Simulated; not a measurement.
Ca2BN2Cl: field gradients at two levels of theory

Cell: a Materials Project structure (computed, not necessarily an observed phase), taken as it stands.

Space group Pnma (No. 62); a = 11.7307, b = 3.9204, c = 9.0446 Å.

| site | Wyckoff | site symmetry | x | y | z |
| --- | --- | --- | --- | --- | --- |
| Ca1 | 4c | .m. | 0.5902 | 0.2500 | 0.8916 |
| Ca5 | 4c | .m. | 0.8297 | 0.7500 | 0.9493 |
| B | 4c | .m. | 0.1655 | 0.7500 | 0.3182 |
| N13 | 4c | .m. | 0.7129 | 0.7500 | 0.3165 |
| N16 | 4c | .m. | 0.1224 | 0.7500 | 0.4572 |
| Cl | 4c | .m. | 0.0612 | 0.7500 | 0.8474 |

One atom of each set is listed.

First run. The numbers come from a DFT calculation (PBE, plane waves and PAW, scalar-relativistic, 420 eV cutoff, Γ-centred 3×7×3 k-points, Fermi–Dirac smearing 0.02 eV).

```csv
site,V_zz (10²¹ V/m²),η
Ca1,3.09,0.78
Ca5,-3.36,0.39
B,-3.41,0.03
N13,0.86,0.27
N16,0.62,0.23
Cl,-1.71,0.52
```

Second run. The same atoms and settings, except that the functional is r2SCAN and the cutoff is 500 eV.

Question: What does the second run give?

Answer: 

| site | V_zz | η | change of V_zz |
| --- | --- | --- | --- |
| Ca1 | 3.12 | 0.79 | +0.03 |
| Ca5 | -3.40 | 0.39 | -0.04 |
| B | -3.58 | 0.03 | -0.17 |
| N13 | 0.85 | 0.09 | -0.01 |
| N16 | 0.53 | 0.14 | -0.09 |
| Cl | -1.69 | 0.54 | +0.02 |

The largest change of V_zz is on B, from -3.41 to -3.58. In per cent, |V_zz| changes by +1 on Ca, +5 on B, -15 to -1 on N, -1 on Cl (all sites that start above 0.5). Where |V_zz| stays above 0.1, η moves most on N13, from 0.27 to 0.09.

For the second run: The largest force is 0.3 eV/Å, so the atoms aren't at the calculated equilibrium and relaxing them would move these values.

Timing: of two timed runs behind this (inputs of 24 atoms), the shorter needed 41 s of wall time and the longer 78 s, on one thread of Intel Xeon 6975P-C (Granite Rapids). Launch command: `dft run input.yaml --threads 1 --pin off --max-ram 2560MiB --backend cpu --events-out ev --progress --plain --runs-dir out`. The hosts were shared, so the times are rough. The program was a development build.
